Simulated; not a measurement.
# SrZrO₃, space group P4mm: an equation of state with a fit

With the program through its Python package.

Run as a notebook:

```python
import dft as az
import numpy as np
from pymatgen.analysis.eos import EOS
```

```python
VECTORS = np.array([
    [4.176861, 0.0, 0.0],
    [0.0, 4.176861, 0.0],
    [0.0, 0.0, 4.274988],
])
SITES = [
    ("Sr", [0.5, 0.5, 0.558984]),
    ("Zr", [0.0, 0.0, 0.004599]),
    ("O", [0.0, 0.0, 0.479002]),
    ("O", [0.5, 0.0, 0.950708]),
    ("O", [0.0, 0.5, 0.950708]),
]


def build(cell):
    crystal = az.Crystal(lattice=az.Lattice.of(cell))
    for symbol, position in SITES:
        crystal = crystal.atom(symbol, position)
    return crystal
```

```python
# scale the volume, keep shape and fractions
volumes, energies = [], []
for scale in np.linspace(0.9, 1.1, 9):
    cell = VECTORS * scale ** (1 / 3)
    setup = build(cell).calculation()
    setup = setup.functional("pbesol")
    setup = setup.pseudopotentials("paw")
    setup = setup.basis(34 * az.Ry).occupations(az.OccupationsMethod.FIXED)
    setup = setup.kpoints(6, 6, 6)
    r = setup.run().report
    volumes.append(abs(np.linalg.det(cell)) / len(SITES))
    energies.append(r["free_energy_ev"] / len(SITES))
    print(f"V = {volumes[-1]:8.4f} A^3/atom  F = {energies[-1]:.5f} eV/atom")
```

    V =  13.4248 A^3/atom  F = -1862.44671 eV/atom
    V =  13.7977 A^3/atom  F = -1862.46430 eV/atom
    V =  14.1706 A^3/atom  F = -1862.47038 eV/atom
    V =  14.5435 A^3/atom  F = -1862.46645 eV/atom
    V =  14.9164 A^3/atom  F = -1862.45381 eV/atom
    V =  15.2893 A^3/atom  F = -1862.43362 eV/atom
    V =  15.6623 A^3/atom  F = -1862.40682 eV/atom
    V =  16.0352 A^3/atom  F = -1862.37430 eV/atom
    V =  16.4081 A^3/atom  F = -1862.33680 eV/atom

```python
for form in ["murnaghan", "vinet"]:
    fit = EOS(eos_name=form).fit(volumes, energies)
    print(f"{form:18s} V0 {fit.v0:8.4f} A^3/atom  B0 {fit.b0_GPa:7.1f} GPa  B1 {fit.b1:5.2f}")
```

    murnaghan          V0  14.2006 A^3/atom  B0   161.6 GPa  B1  4.53
    vinet              V0  14.2028 A^3/atom  B0   161.5 GPa  B1  4.25

A third-order Birch-Murnaghan fit through the 9 points (the script's own form differs a little) has its minimum at 14.20 Å³ an atom, 4.8 % below the typed cell, with a bulk modulus of 162 GPa and dB/dP = 4.3. From that minimum the energy rises by 23.7 meV an atom on the compressed side and 133.6 meV on the expanded side.

What to keep in mind:
- Total energies depend on the potentials; only differences at equal settings carry meaning.
- Spin is left out of this run.
- Shape and fractional positions are held along the curve, so the bulk modulus is an upper value where they are free to relax.
- This cell is a computed structure, which may not be the phase found in nature.
- Wall time of the script: 59 s on 1 thread of Arm Neoverse V1 (shared host), peak memory 0.5 GiB.
